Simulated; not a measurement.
Runs of the program on Co. Symmetry: P6_3/mmc, No. 194, hexagonal system. The conventional cell has a = 2.471 Å, b = 2.471 Å, c = 8.088 Å, α = 90.00°, β = 90.00°, γ = 120.00°. Co (site symmetry -6m2) has 12 Co at 2.47 Å as nearest neighbours. Co (site symmetry -3m) is surrounded by 12 Co at 2.47 Å.

```csv
spin,fixed moment (μB),pressure (GPa),moment (μB)
"collinear, ferromagnetic start",4.0,-13.4,4.00
"collinear, ferromagnetic start",16.0,107.4,16.00
"collinear, ferromagnetic start",8.0,1.9,8.00
"collinear, ferromagnetic start",2.0,-16.6,2.00
"collinear, ferromagnetic start",6.0,(a),6.00
"collinear, program default start",0.0,-18.7,0.00
"collinear, ferromagnetic start",10.0,(b),10.00
"collinear, ferromagnetic start",12.0,40.0,12.00
```

Alike in all rows: task single point; level PBEsol; potentials or basis built-in PAW; cell as given; k mesh 10 × 10 × 3; cutoff (eV) 420; smearing fermi-dirac 0.05 eV.

Q: Fill in the values left out.

A: (a) -8.1; (b) 17.2.

Caveats: the total moment is fixed, so each spin has its own Fermi level; the PAW data sets come from PBE, with cores solved anew for the run's functional, which leaves a small shift of forces and pressure; the thresholds are loose for stress; the pressure on the cell as given is tens of GPa (some runs).

Cost: 8 timed runs behind this (PBEsol single point; inputs of 4 atoms) needed 3.6 to 13 s of wall time each (median 7.1 s), on 2 threads of Arm Neoverse N1. Launch command: `dft run input.yaml --threads 2 --pin off --max-ram 5632MiB --backend cpu --events-out ev --progress --plain --runs-dir out`. The hosts were shared, so the times are rough. The program was a development build.
